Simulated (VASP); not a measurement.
# WS2: relaxation of cell and atoms with PBE+D3(BJ)

WS2, a slab with vacuum:

```
CELL_PARAMETERS angstrom
3.15951 0.00000 0.00000
-1.57976 2.73622 0.00000
0.00000 0.00000 21.12500
ATOMIC_POSITIONS crystal
S 0.33333 0.66667 0.42539
S 0.33333 0.66667 0.57461
W 0.66667 0.33333 0.50000
```

| Item | Value |
| --- | --- |
| Program | VASP 6.6.1 |
| Task | relaxation of cell and atoms |
| Functional | PBE |
| Dispersion | D3(BJ) |
| Potentials or basis | VASP PAW PBE potentials, release 64 (S, W_sv) |
| Cutoff | 600 eV |
| k mesh | 12 × 12 × 1 |
| Occupations | gaussian, width 0.03 eV |
| Spin | no spin polarisation |
| Further INCAR settings | ALGO = Normal; EDIFF = 1e-07; IBRION = 2; EDIFFG = -0.005; NSW = 90; ISIF = 3 |

```yaml
Band_gap_on_the_k_mesh: 1.92 eV, direct
Dispersion_energy_per_atom: -0.310 eV
```

Final structure:
```xyz
3
Lattice="3.1595 0.0000 0.0000 -1.5798 2.7362 0.0000 0.0000 0.0000 21.1250" Properties=species:S:1:pos:R:3 pbc="T T T"
S     0.0000    1.8241    8.9864
S     0.0000    1.8241   12.1386
W     1.5798    0.9121   10.5625
```

Levels at points of the mesh, in eV from the valence-band top:
```csv
k point,band 9,band 10,band 11,band 12,band 13,band 14,band 15,band 16,band 17
"(0.00, 0.00, 0.00)",-2.81,-2.21,-1.57,-1.57,-0.14,2.94,2.94,3.07,3.07
"(0.50, 0.00, 0.00)",-4.47,-3.40,-2.22,-1.22,-0.96,2.95,3.37,4.06,4.75
```

It took 28 s on 4 MPI ranks on Intel(R) Xeon(R) 6975P-C (Granite Rapids) (shared host), peak memory 0.39 GiB a rank.

Caveat: the relaxation stopped at its first step, so nothing moved; spin-orbit coupling is left out, which moves the levels of the heavy elements.
